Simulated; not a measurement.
**Mg3ZnO4: one candidate structure**

Where does Mg3ZnO4 go from the start given, structure listed in a database for this formula (R-3m, No. 166)?

Computed with an electronic-structure code (DFT PBE, scalar-relativistic, plane waves, PAW, unless a step's input says otherwise).

### 1 Starting point

The structure is trigonal, space group R-3m (No. 166). Conventional cell: a = 3.026 Å, b = 3.026 Å, c = 29.568 Å, α = 90.00°, β = 90.00°, γ = 120.00°. Mg (site symmetry 3m) is surrounded by 6 O at 2.12 to 2.14 Å. Mg (site symmetry -3m) is surrounded by 6 O at 2.14 Å. Zn (site symmetry -3m) has 6 O at 2.16 Å as nearest neighbours. O (site symmetry 3m) has 6 Mg at 2.14 Å as nearest neighbours. Around O (site symmetry 3m) lie 3 Mg at 2.12 Å and 3 Zn at 2.16 Å.

As a file:

```xyz
8
Lattice="1.5128 0.8734 9.8562 -1.5128 0.8734 9.8562 0.0000 -1.7468 9.8562" Properties=species:S:1:pos:R:3 pbc="T T T"
Mg    0.0000    0.0000   22.1829
Mg    0.0000    0.0000   14.7842
Mg    0.0000    0.0000    7.3856
Zn    0.0000    0.0000    0.0000
O     0.0000    0.0000   25.8703
O     0.0000    0.0000   18.4354
O     0.0000    0.0000   11.1330
O     0.0000    0.0000    3.6982
```

This is candidate A: structure listed in a database for this formula (R-3m, No. 166).

### 2 A first look at the start (candidate A)

File input.yaml:

```yaml
crystal:
  lattice:
    - [1.5127971401, 0.8734138361, 9.8561544949]
    - [-1.5127971401, 0.8734138361, 9.8561544949]
    - [0.0, -1.7468276722, 9.8561544949]
  atoms:
    - { symbol: Mg, position: [0.750222, 0.750222, 0.750222] }
    - { symbol: Mg, position: [0.5, 0.5, 0.5] }
    - { symbol: Mg, position: [0.249778, 0.249778, 0.249778] }
    - { symbol: Zn, position: [0.0, 0.0, 0.0] }
    - { symbol: O, position: [0.874929, 0.874929, 0.874929] }
    - { symbol: O, position: [0.623483, 0.623483, 0.623483] }
    - { symbol: O, position: [0.376517, 0.376517, 0.376517] }
    - { symbol: O, position: [0.125071, 0.125071, 0.125071] }
basis:
  ecutwfc: 420
kpoints:
  mp_grid: { grid: [6, 6, 6] }
hamiltonian:
  xc: pbe
scf:
  occupations: { method: gaussian, width: 0.1 }
  lower_state_search: "off"
output:
  forces: true
  stress: true
  eigenvalues: true
```

Launch:

```
> dft run input.yaml --threads 1 --pin off --max-ram 2560MiB --backend cpu --events-out ev --progress --plain --runs-dir out
```

Standard output:

```text
Warning: RAYON_NUM_THREADS=1 ignored (pool sized by the plan → 1); use --threads N
basis.fft_grid_basis auto: the FFT boxes are laid along the combinations [[1, 0, -1], [0, 1, -1], [0, 0, 1]] of the cell's own vectors, 3.026, 3.026 and 10.010 Å long. The dense box has 24×24×72 points. Along the cell's own vectors, as sized, it would have 72×72×72, 9.00 times as many. Of the 12 symmetry operations that the crystal satisfies within crystal.symmetry.tolerance (time reversal apart; of a slab, those that keep its plane) the dense box along the cell's own vectors carries 12, and the one as laid loses 8 of those. basis.fft_grid_basis: typed keeps the cell's own vectors: state it where this run's energies or levels are differenced outside the engine with another run's, or held beside a run that keeps those vectors.
Engine: dft, aarch64-unknown-linux-gnu
Pseudopotentials: kind: paw
Pseudopotential: Mg, paw, valence charge 10, recommended cutoff 420 eV (normal), Mg.paw
Pseudopotential: Zn, paw, valence charge 12, recommended cutoff 420 eV (normal), Zn.paw
Pseudopotential: O, paw, valence charge 6, recommended cutoff 420 eV (normal), O.paw
Functional definition: PBE
  parameter kappa = 0.804
  parameter beta = 0.06672455060314922
  exchange = pbe_x(kappa = kappa, mu = beta*pi^2/3)
  correlation = pbe_c(beta = beta)
Crystal: 8 atoms, lattice volume = 78.138 Å³
Basis set: ecut = 420 eV, 1509 PW (Γ), FFT grids on a1−a3, a2−a3, a3, exchange–correlation on 48×48×144 points (8 copies of the dense FFT grid, shifted against one another)
Bands: 41, of which v1, the nominal top of the filled ones, is band 33 counted from 1 (32 counted from 0)
Symmetry: 12 space group operations
Space group: R-3m (ITA 166), of the structure as read, at distance tolerance 4.3e-5 Å
k-points: 32 of 216
Non-local potential: Mg, projectors of the file, l = 0: 3, l = 1: 2, l = 2: 1
Non-local potential: Zn, projectors of the file, l = 0: 2, l = 1: 2, l = 2: 3, l = 3: 1
Non-local potential: O, projectors of the file, l = 0: 2, l = 1: 2, l = 2: 1
PAW form: soft (Blöchl's): semilocal exchange-correlation on the pseudo side does not see the compensation charge
PAW one-centre angular grid: Mg, 110 points (default); XC on 64 Gauss nodes
PAW one-centre angular grid: Zn, 590 points (default); XC on 64 Gauss nodes
PAW one-centre angular grid: O, 110 points (default); XC on 64 Gauss nodes
Initial density: superposition of atomic densities (neutral atoms: chi_scale 0, normalization atom), corrected by the library's trained network
Initial wavefunctions: pseudopotential atomic-orbital guess
Functional: x = pbe(κ = 0.804, μ = 0.2195149727645171), c = pbe(β = 0.06672455060314922)
SCF iter   1: F=—  HF=-11368.965930 eV  |F-HF|=—  |Δ(HF+E_count)|=         —  Δρ=1.00e-3  dr2=2.65e-3  ethr=1.77e-3  ⟨swp⟩=6.9  Hψ=5658  notcnv=0  defer=10
preconditioner: auto → Resta (q_TF=auto, 2.653 Å⁻¹)  ε∞=4.4  [insulator: Δε(μ)=3.108 eV  Ē_g=14.838 eV  σ=0.100 eV  W_gap=1.00  n_scr=32 (ndim 8)  ℏωp=27.2 eV  f_vac=0.000  D(μ)=0.00/eV (n_scr^D=0)  ε∞_Penn≈4.4]
SCF iter   2: F=—  HF=-11368.965385 eV  |F-HF|=—  |Δ(HF+E_count)|=   5.45e-4  Δρ=5.31e-4  dr2=1.17e-3  ethr=4.01e-6  ⟨swp⟩=2.3  Hψ=2266  notcnv=0  defer=13
SCF iter   3: F=—  HF=-11368.965263 eV  |F-HF|=—  |Δ(HF+E_count)|=   1.23e-4  Δρ=3.26e-4  dr2=1.46e-4  ethr=1.77e-6  ⟨swp⟩=2.0  Hψ=1745  notcnv=0
automatic band count: iteration 3 solves 39 bands in place of 41: the levels show a gap, and the empty bands left out lie too high to hold charge; the band table lists the bands solved (type scf.n_extra_bands for more)
SCF iter   4: F=—  HF=-11368.965203 eV  |F-HF|=—  |Δ(HF+E_count)|=   5.95e-5  Δρ=1.81e-4  dr2=3.18e-5  ethr=2.22e-7  ⟨swp⟩=2.0  Hψ=1748  notcnv=0
SCF iter   5: F=—  HF=-11368.965132 eV  |F-HF|=—  |Δ(HF+E_count)|=   7.10e-5  Δρ=8.41e-5  dr2=5.52e-6  ethr=4.81e-8  ⟨swp⟩=2.0  Hψ=1748  notcnv=0
SCF iter   6: F=—  HF=-11368.965130 eV  |F-HF|=—  |Δ(HF+E_count)|=   1.84e-6  Δρ=3.52e-5  dr2=6.35e-7  ethr=8.36e-9  ⟨swp⟩=2.0  Hψ=1753  notcnv=0
SCF iter   7: F=-11368.965130 eV  HF=-11368.965130 eV  |F-HF|=2.24e-8  |Δ(HF+E_count)|=   2.60e-8  Δρ=8.05e-6  dr2=3.25e-8  ethr=1.52e-10  ⟨swp⟩=6.7  Hψ=5731  notcnv=0
SCF 1 converged in 7 iterations: F = -11368.965130 eV  dr2 = 3.25e-8
SCF converged after 7 iterations
Free energy (F): -11368.965130 eV
Harris-Foulkes:  -11368.965130 eV  (|F-HF|=2.24e-8)
Internal energy: -11368.965130 eV  (E = F + TS)
E sigma→0 (E₀):  -11368.965130 eV
Fermi energy:    9.839039 eV
--- Per-component energies (eV) ---
  E_band       = -826.121605
  E_kinetic    = 1070.527484
  E_local      = -6635.699305  (includes V_loc(G=0)·N_el)
  E_nonlocal   = 1097.945525
  E_hartree    = 2410.964047
  E_xc         = -524.717970
  E_vxc        = -548.294528  (∫ρ·V_xc dr)
  E_paw        = -3343.058299  (= ΣΔE_a)
  E_vpaw       = -632.533719  (= ΣTr[D̂ρ^β])
  E_aug_tail   = 0.009350  (compensation charges beyond the density's cutoff)
  E_ewald      = -5444.935962
  E_smearing   = -0.000000  (= −TS)
  E_closure    = -0.000000  (closes the sum)
  Σ components = -11368.965130   (vs F -11368.965130, Δ=0.00e0)
--- Forces (eV/Å), atoms counted from 1 ---
  atom   1  Mg     0.00000000     0.00000000     0.03914127
  atom   2  Mg    -0.00000000    -0.00000000     0.00000000
  atom   3  Mg     0.00000000    -0.00000000    -0.03914127
  atom   4  Zn    -0.00000000     0.00000000     0.00000000
  atom   5  O     -0.00000000    -0.00000000    -0.03862812
  atom   6  O      0.00000000    -0.00000000     0.02112660
  atom   7  O      0.00000000     0.00000000    -0.02112660
  atom   8  O      0.00000000     0.00000000     0.03862812
  max |Σ_I F_I| component: 1.39e-17 eV/Å
--- Stress (GPa, compression-positive) ---
       -0.158190       0.000000       0.000000
        0.000000      -0.158190      -0.000000
        0.000000      -0.000000      -0.157936
  P = ⅓ Tr σ = -0.1581 GPa (-1.581 kbar)
--- Band table (eV; the first three rows and the last of 32) ---
  k-point 0: bands = ["-64.4426", "-64.4423", "-64.4205", "-31.2276", "-31.2108", "-31.1753", "-31.1753", "-31.1750", "-31.1750", "-31.1713", "-31.1531", "-31.1531", "-9.2486", "-8.6750", "-8.5680", "-7.9099", "2.5579", "3.5601", "3.5601", "4.1483", "4.1483", "4.3343", "5.3313", "5.3763", "7.4769", "7.4769", "7.5146", "7.5146", "7.8876", "7.9297", "7.9297", "8.2457", "8.2457", "11.4015", "14.1563", "14.3202", "15.4089", "19.7599", "20.4147"]
  k-point 1: bands = ["-64.4414", "-64.4412", "-64.4195", "-31.2225", "-31.2094", "-31.1904", "-31.1886", "-31.1787", "-31.1780", "-31.1694", "-31.1651", "-31.1558", "-9.0036", "-8.5210", "-8.3724", "-7.8289", "2.8940", "3.3698", "3.6400", "3.9874", "4.1063", "4.4919", "4.9531", "5.5493", "6.5854", "6.8132", "6.9123", "7.2856", "7.3327", "7.3384", "7.7648", "8.0510", "8.1320", "12.6914", "14.9368", "15.4835", "16.5096", "19.5284", "19.8583"]
  k-point 2: bands = ["-64.4390", "-64.4389", "-64.4173", "-31.2208", "-31.2152", "-31.2126", "-31.2055", "-31.1854", "-31.1850", "-31.1841", "-31.1703", "-31.1612", "-8.4409", "-8.1654", "-7.9816", "-7.6775", "2.9770", "3.3128", "3.6566", "3.6625", "4.2224", "4.3810", "4.6328", "4.9817", "5.1861", "5.5386", "6.7592", "6.8075", "6.9371", "7.0120", "7.4354", "7.8558", "8.0048", "14.2194", "15.9659", "16.5197", "17.5846", "18.3601", "18.7930"]
  k-point 31: bands = ["-64.4426", "-64.4423", "-64.4205", "-31.2277", "-31.2107", "-31.1753", "-31.1753", "-31.1750", "-31.1750", "-31.1713", "-31.1531", "-31.1531", "-9.1753", "-8.9428", "-8.2519", "-8.0328", "2.6630", "3.5602", "3.5602", "4.0995", "4.1484", "4.1484", "4.7910", "6.8561", "6.9155", "7.3879", "7.3879", "7.7127", "7.7127", "7.7930", "7.7930", "8.2735", "8.2735", "11.9637", "13.1786", "14.9386", "15.3822", "19.5355", "20.1112"]
```

Run time: 4.5 s. Hardware: 1 thread of Arm Neoverse V2, shared host; peak memory 0.38 GiB.

The probe gives pressure -0.2 GPa, largest force 0.04 eV/Å, gap on this mesh 3.13 eV. The gap decides the next run's mesh: 12×12×12 points and a smearing of 0.02 eV.

(Continued in part 2 of 2.)
